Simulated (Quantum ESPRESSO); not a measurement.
Runs of Quantum ESPRESSO 7.5 on Fe. Symmetry: Fmmm, No. 69, orthorhombic system. The conventional cell has a = 2.997 Å, b = 3.883 Å, c = 3.930 Å, α = 90.00°, β = 90.00°, γ = 90.00°. Around Fe (site symmetry mmm) lie 12 Fe at 2.45 to 2.76 Å. 

| U | gap on the mesh (eV) | pressure (GPa) | moment (μB) |
| --- | --- | --- | --- |
| Fe d U = 5 eV | none | 23.8 | 2.97 |
| Fe d U = 6 eV | none | 28.2 | 2.99 |
| Fe d U = 3 eV | none | 9.7 | 2.73 |
| Fe d U = 1 eV | none | (c) | (b) |
| Fe d U = 4 eV | none | (a) | 2.87 |

Alike in all rows: task single point; level PBEsol+U; potentials or basis GBRV 1.5 PBEsol; spin collinear, ferromagnetic start; cell as given; k mesh 13 × 13 × 13; cutoff (eV) 762; smearing fermi-dirac 0.05 eV.

Question: Fill in the values left out.

Answer: (a) 17.7; (b) 2.62; (c) 1.8.

Caveats: the U is typed as a test and isn't derived for this compound; the pressure on the cell as given is tens of GPa (some runs).

A gap of «none» marks a metal or a gap under the smearing width.

Time and hardware: 5 timed runs behind this (PBEsol+U single point) took 77 s to 2.8 min of wall time each (median 1.7 min), on 2 MPI ranks of Intel Xeon Platinum 8259CL (Skylake/Cascade Lake). The hosts were shared with other jobs, which can slow a run.
